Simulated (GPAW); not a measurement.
Crystal: NbB2.

```
Nb B
1.0
     3.08600    0.00000    0.00000
    -1.54300    2.67255    0.00000
     0.00000    0.00000    3.30600
Nb B
1 2
Direct
  0.00000 0.00000 0.00000
  0.66667 0.33333 0.50000
  0.33333 0.66667 0.50000
```

* Program: GPAW 26.7.0
* Task: single point
* Functional: PBEsol
* Potentials or basis: PAW data sets generated in the run's folder for this functional
* Cutoff: 800 eV
* Basis: pw
* k mesh: 10 × 10 × 8
* Occupations: fermi-dirac, width 0.05 eV
* Spin: no spin polarisation

On this cell: pressure -0.7 GPa; largest force under 0.003 eV/Å; band gap on the k mesh none (metal or under the smearing width).

The same run follows on a disturbed copy (atoms moved at random, drawn with an rms of 0.05 Å):

```
Nb B
1.0
     3.08600    0.00000    0.00000
    -1.54300    2.67255    0.00000
     0.00000    0.00000    3.30600
Nb B
1 2
Direct
  0.99811 0.99417 0.01043
  0.66036 0.33009 0.49481
  0.34040 0.65553 0.51806
```

Question: What does the disturbed cell give?

Answer: The energy (extrapolated to zero smearing) moves by +13.7 meV/atom; pressure -0.1 GPa; largest force 0.932 eV/Å; band gap on the k mesh none (metal or under the smearing width).

Forces in eV/Å, atoms in the order of the input:
```
Nb   0.103 -0.039 -0.201
B    0.684 -0.301  0.558
B   -0.787  0.340 -0.356
```

Stress tensor (GPa, compression positive):
```
 0.86 -0.29  0.09
-0.29  0.50 -0.03
 0.09 -0.03 -1.80
```

Of two timed runs behind this (PBEsol single point; inputs of 3 atoms), the shorter took 39 s of wall time and the longer 3.4 min, on one thread of Arm Neoverse V2. The hosts were shared with other jobs.
